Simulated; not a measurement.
## Zr₂HC: energy above lowest point and pressure against volume scale

Free energy against uniform scaling of the volume at fixed shape and fractions; periodic cell, basis, potentials, k mesh and filling as listed. The results are calculated, by an electronic-structure code.

The cell before it is scaled or strained (space group P3m1, No. 156):
```
cell vectors (Å)
   3.3419     0.0000     0.0000
  -1.6710     2.8942     0.0000
   0.0000     0.0000     5.4651
atoms (fractions of the cell vectors)
Zr  0.00000  0.00000  0.76577
Zr  0.33333  0.66667  0.23473
H   0.00000  0.00000  0.38768
C   0.66667  0.33333  0.99582
```

Settings of every row: functional LDA; dispersion none; potentials PAW; wave cutoff 500 eV; density cutoff 2000 eV; k mesh 8x8x4; k shift 0x0x0; occupations fermi dirac; smearing width 0.1 eV; spin none.

Limits: coarse k mesh, up to 40 meV an atom off; the cell comes from a prototype or a list of computed structures and needn't be the stable phase.

```
row  volume scale  V (Å³/atom)  energy above lowest point (meV/atom)  pressure (GPa)
  1          0.88       11.629                                  57.5           18.83
  2          0.92       12.158                                     ?               ?
  3          0.96       12.686                                     0           -0.14
  4             1       13.215                                  12.4           -7.14
  5          1.04       13.743                                  45.7          -12.87
  6          1.08       14.272                                  96.1          -17.53
  7          1.12       14.801                                 160.5          -21.32
```

Question: what energy above lowest point and pressure should row 2 give?

Worked fit of energy above lowest point. Take u = (V_r/V)^(2/3) − 1 with V_r = 13.479 Å³ an atom, which is twice the finite (Eulerian) strain; such expansions in the strain, on which the Birch-Murnaghan equation of state is built, carry the rest volume and the bulk modulus. The shown rows have u = 0.10343, 0.04125, 0.01327, -0.01285, -0.03739, -0.06047. Least squares give energy above lowest point = 26.71 − 1279.74 × u + 15362.6 × u² − 1074 × u³ meV/atom; a parabola predicts inner rows, each left out in turn, worse (root mean square 0.18 against 0.045 meV/atom). All shown rows lie on it to the printed digit. Its lowest point lies at u = 0.0418, or V = 12.68 Å³ an atom, and the curvature there gives the bulk modulus at fixed shape and fractions, B = (4/9)(1 + u)² E″(u)/V = 186 GPa. Letting shape and atoms relax would as a rule lower it, by much in layered, chain or molecular crystals. The withheld row has u = 0.07118, so the fit gives 26.71 − 1279.74 × (0.07118) + 15362.6 × (0.07118)² − 1074 × (0.07118)³ = 13.1 meV/atom.

The calculation gave 13.2 meV/atom. The fit lies 0.1 meV/atom (0.062 % of the column's range) below it, one unit of the last digit.

Worked fit of pressure. Take u = (V_r/V)^(2/3) − 1 with V_r = 13.479 Å³ an atom, which is twice the finite (Eulerian) strain; such expansions in the strain, on which the Birch-Murnaghan equation of state is built, carry the rest volume and the bulk modulus. The shown rows have u = 0.10343, 0.04125, 0.01327, -0.01285, -0.03739, -0.06047. Least squares give pressure = −10.148 + 218.668 × u + 573.51 × u² + 204.5 × u³ GPa; a parabola predicts inner rows, each left out in turn, worse (root mean square 0.034 against 0.0088 GPa). The rows lie off it by 0.00, 0.00, 0.00, -0.01, 0.00, 0.00. The pressure vanishes at u = 0.0418, or V = 12.68 Å³ an atom, and there the bulk modulus at fixed shape and fractions is B = −V dP/dV = (2/3)(1 + u) dP/du = 186 GPa. Letting shape and atoms relax would as a rule lower it, by much in layered, chain or molecular crystals. The withheld row has u = 0.07118, so the fit gives −10.148 + 218.668 × (0.07118) + 573.51 × (0.07118)² + 204.5 × (0.07118)³ = 8.40 GPa.

The calculation gave 8.41 GPa. The fit lies 0.01 GPa (0.025 % of the column's range) below it, one unit of the last digit.

Timing: 7 timed runs behind this (inputs of 4 atoms) needed 3.2 to 4.3 s of wall time each (median 3.9 s), on one thread of Arm Neoverse V2. The hosts were shared with other jobs. The program was a development build.
